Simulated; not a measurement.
Crystal: SiC (Moissanite 3C).

```
Si C
1.0
     0.00000    2.17900    2.17900
     2.17900    0.00000    2.17900
     2.17900    2.17900    0.00000
Si C
1 1
Direct
  0.00000 0.00000 0.00000
  0.75000 0.75000 0.75000
```

```yaml
Program: an electronic-structure code
Task: relaxation of cell and atoms
Functional: LDA
Potentials_or_basis: all-electron LAPW, scalar-relativistic
Basis_error_allowed: 0.001 eV/atom
k_mesh: 10 × 10 × 10
Occupations: fermi-dirac, width 0.05 eV
Spin: no spin polarisation
```

At the start: volume 10.35 Å³/atom.

**Question.** How do energy, volume and symmetry change on relaxing?

**Answer.** Over 5 steps the energy falls by 2.9 meV/atom and the volume is 10.14 Å³/atom (-2.0 %); space group F-43m (No. 216, to 0.05 Å).

The path:
```csv
step,energy change (eV),largest force (eV/Å),volume (Å³)
1,0.0000,0.0000,20.69
2,-0.0045,0.0000,20.47
3,-0.0058,0.0000,20.27
4,-0.0058,0.0000,20.28
5,-0.0058,0.0000,20.28
```

Final structure:
```
Si C
1.0
     0.00000    2.16442    2.16442
     2.16442    0.00000    2.16442
     2.16442    2.16442    0.00000
Si C
1 1
Direct
  0.00000 0.00000 0.00000
  0.75000 0.75000 0.75000
```

The LDA cell relaxation behind this (2 atoms in its input) took 41 s of wall time on one thread of Intel Xeon at 2.5 GHz (Skylake/Cascade Lake), with a peak memory of 0.29 GiB. Launch command: `dft run input.yaml --threads 1 --pin off --max-ram 3072MiB --backend cpu --events-out ev --progress --plain --runs-dir out`. The host was shared, and the program was a development build.
